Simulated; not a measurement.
A plane-wave DFT run (scalar-relativistic PAW potentials unless the input names others): input and command.

```yaml
crystal:
  lattice:
    - [0.0, 3.98448748, 3.98448748]
    - [3.98448748, 0.0, 3.98448748]
    - [3.98448748, 3.98448748, 0.0]
  atoms:
    - { symbol: Mg, position: [0.0, 0.0, 0.0] }
    - { symbol: O, position: [0.5, 0.5, 0.5] }
basis:
  ecutwfc: 420
kpoints:
  mp_grid: { grid: [10, 10, 10] }
hamiltonian:
  xc: pbe
scf:
  occupations: { method: gaussian, width: 0.02 }
  max_iter: 50
output:
  forces: true
  eigenvalues: true
  stress: true
```

```bash
dft run input.yaml --threads 1 --pin off --max-ram 2560MiB --backend cpu --events-out ev --progress --plain --runs-dir out
```

Abridged log:
```
Basis set: ecut = 420 eV, 2445 PW (Γ), exchange–correlation on 80×80×80 points (8 copies of the dense FFT grid, shifted against one another)
Bands: 12, of which v1, the nominal top of the filled ones, is band 8 counted from 1 (7 counted from 0)
Symmetry: 48 space group operations
k-points: 47 of 1000
SCF iter   1: F=—  HF=-2484.952017 eV  |F-HF|=—  |Δ(HF+E_count)|=         —  Δρ=6.54e-3  dr2=1.23e-1  ethr=1.77e-3  ⟨swp⟩=5.9  Hψ=3757  notcnv=0
SCF iter   2: F=—  HF=-2485.211000 eV  |F-HF|=—  |Δ(HF+E_count)|=   2.59e-1  Δρ=3.80e-2  dr2=3.18e0  ethr=7.67e-4  ⟨swp⟩=3.0  Hψ=1422  notcnv=0  recentre
SCF iter   3: F=—  HF=-2484.949535 eV  |F-HF|=—  |Δ(HF+E_count)|=   2.61e-1  Δρ=1.07e-3  dr2=3.33e-3  ethr=7.67e-4  ⟨swp⟩=2.9  Hψ=1018  notcnv=0
SCF iter   4: F=—  HF=-2484.958134 eV  |F-HF|=—  |Δ(HF+E_count)|=   8.60e-3  Δρ=5.03e-3  dr2=6.07e-2  ethr=2.08e-5  ⟨swp⟩=3.0  Hψ=1450  notcnv=0
SCF iter   5: F=—  HF=-2484.955504 eV  |F-HF|=—  |Δ(HF+E_count)|=   2.63e-3  Δρ=4.04e-4  dr2=2.85e-4  ethr=2.08e-5  ⟨swp⟩=2.7  Hψ=942  notcnv=0
SCF iter   6: F=—  HF=-2484.955517 eV  |F-HF|=—  |Δ(HF+E_count)|=   1.34e-5  Δρ=1.86e-4  dr2=8.40e-5  ethr=1.78e-6  ⟨swp⟩=1.1  Hψ=571  notcnv=0
SCF iter   7: F=—  HF=-2484.955518 eV  |F-HF|=—  |Δ(HF+E_count)|=   1.01e-6  Δρ=1.05e-4  dr2=2.50e-5  ethr=5.25e-7  ⟨swp⟩=1.1  Hψ=569  notcnv=0
SCF iter   8: F=—  HF=-2484.955517 eV  |F-HF|=—  |Δ(HF+E_count)|=   1.28e-6  Δρ=1.83e-5  dr2=8.56e-7  ethr=1.56e-7  ⟨swp⟩=1.0  Hψ=564  notcnv=0
SCF iter   9: F=-2484.955517 eV  HF=-2484.955517 eV  |F-HF|=2.10e-8  |Δ(HF+E_count)|=   3.92e-8  Δρ=3.07e-6  dr2=2.40e-8  ethr=6.25e-10  ⟨swp⟩=3.5  Hψ=1893  notcnv=0
SCF 1 converged in 9 iterations: F = -2484.955517 eV  dr2 = 2.40e-8
SCF converged after 9 iterations
Free energy (F): -2484.955517 eV
Harris-Foulkes:  -2484.955517 eV  (|F-HF|=2.10e-8)
Internal energy: -2484.955199 eV  (E = F + TS)
E sigma→0 (E₀):  -2484.955358 eV
Entropy (-TS):   -0.000318 eV (-0.159 meV/atom)
Fermi energy:    -2.671416 eV
--- Forces (eV/Å), atoms counted from 1 ---
  atom   1  Mg     0.00000000     0.00000000     0.00000000
  atom   2  O      0.00000000     0.00000000     0.00000000
--- Stress (GPa, compression-positive) ---
       -4.172121       0.000000       0.000000
        0.000000      -4.172121       0.000000
        0.000000       0.000000      -4.172121
  P = ⅓ Tr σ = -4.1721 GPa (-41.721 kbar)
```

**Question.** The run was meant for a cell not far from equilibrium. Find the fault.

**Answer.** The fault is a lattice typed in bohr (lattice vectors times 1.890). Setting it back cures it. The run converged all the same, with an energy at zero smearing 4.6 eV/atom above the reference's, pressure -4.17 GPa, largest force 0.000 eV/Å, no gap on the mesh, so convergence alone doesn't show that an input is right. A reference run of the cell with lattice vectors 0.0000 2.1085 2.1085; 2.1085 0.0000 2.1085; 2.1085 2.1085 0.0000 Å and the atoms in their places converged with pressure 4.10 GPa, largest force 0.000 eV/Å, gap on the mesh 4.71 eV.

It took 1.6 s on 1 thread of AMD EPYC 9R45 (Zen 5) (shared host), peak memory 0.44 GiB.